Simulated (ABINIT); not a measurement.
A run of ABINIT 10.8.3 (patched build):

run.abi

```
# Datasets
ndtset 2

# Pseudopotentials
pp_dirpath "./"
pseudos "Nb.LDA_PW-JTH.xml, Zr.LDA_PW-JTH.xml, N.LDA_PW-JTH.xml"

# Structure
structure "poscar:POSCAR"
natom 4

# Plane-wave basis
ecut 22.0
pawecutdg 44.0

# Exchange and correlation
ixc 7

# SCF cycle
nstep 80

# Output
iomode 3
prteig 0
prtebands 0
prtwf 0

# Dataset 1: electrons
kptopt1 1
ngkpt1 7 7 7
nshiftk1 1
shiftk1 0.0 0.0 0.0
nband1 22
occopt1 3
tsmear1 0.05 eV
tolvrs1 1.0e-10
prtden1 1

# Dataset 2: positron in the electrons' density
positron2 1
ixcpositron2 1
getden2 1
kptopt2 0
nkpt2 1
kpt2 0.0 0.0 0.0
nband2 1
occopt2 2
occ2 1.0
posocc2 1.0
toldfe2 1.0e-7
nline2 10
nnsclo2 2
optforces2 0
optstress2 0
prtden2 0
```

POSCAR

```
ZrNbN2
1.0
    1.6116010558      0.9304583034      5.1727025522
   -1.6116010558      0.9304583034      5.1727025522
    0.0000000000     -1.8609166068      5.1727025522
Nb Zr N
1 1 2
Direct
    0.0000000000      0.0000000000      0.0000000000  Nb
    0.5000000000      0.5000000000      0.5000000000  Zr
    0.2507830000      0.2507830000      0.2507830000  N
    0.7492170000      0.7492170000      0.7492170000  N
```

Potentials or basis: JTH PAW LDA v2.0.

Command:

```bash
$ abinit run.abi > log 2>&1
```

Hardware: 1 thread of AMD EPYC 9R45 96-Core Processor (Zen 5), on a shared host.

Task: Estimate the wall time of this run.

Result: Run time: 64 s on 1 thread of AMD EPYC 9R45 96-Core Processor (Zen 5), with other jobs on the host, peak memory 0.21 GiB. Counts: scf iterations 19, mpi ranks 1, k points 44, bands 22, plane waves 1567.
